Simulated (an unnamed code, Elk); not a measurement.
# Ti: a sweep of one setting

```
CELL_PARAMETERS angstrom
0.00000 2.03000 2.03000
2.03000 0.00000 2.03000
2.03000 2.03000 0.00000
ATOMIC_POSITIONS crystal
Ti 0.00000 0.00000 0.00000
```

The cell is COD entry 1534878, as deposited and not checked against the literature; nothing was relaxed.

Sphere radii of the base run: Ti 2.40 bohr.

All numbers below come from DFT, PBE, all-electron APW+lo, Dirac cores, scalar-relativistic bands in Elk 11.2.3 with local patches.

Numerical set-up: a Γ-centred 12×12×12 k mesh, Fermi–Dirac smearing of 0.0272 eV, R·Kmax = 8 on the mean sphere radius, lmax = 10, no spin polarisation; the unnamed code's LAPW agrees with Elk's plain run of this crystal in finding no gap (where the two part, Elk's levels and gaps are left out). One setting is then changed at a time. Where lmaxapw falls under 7, lmaxo is cut to it too; an energy that falls with a smaller angular cutoff is a truncation error, not a better state.

| lmaxapw | free energy less the base's (meV/atom) | Ti 1s below the Fermi level (eV) | charge in the sphere of Ti (e) | loops | basis size at Γ |
| --- | --- | --- | --- | --- | --- |
| 10 (base) | 0.0 | 4861.94 | 20.409 | 15 | 83 |
| 4 | -86.9 | 4861.94 | 20.409 | 15 | 83 |
| 5 | -23.1 | 4861.94 | 20.409 | 15 | 83 |
| 6 | -6.8 | 4861.94 | 20.409 | 15 | 83 |
| 8 | -1.1 | 4861.94 | 20.409 | 15 | 83 |
| 12 | 0.1 | 4861.94 | 20.409 | 15 | 83 |

Wall-clock times: unnamed code, 8.2 s, on one thread of Arm Neoverse N1 (where recorded). The times give a sense of scale. Some hosts were shared with other jobs. The unnamed code was a development build.
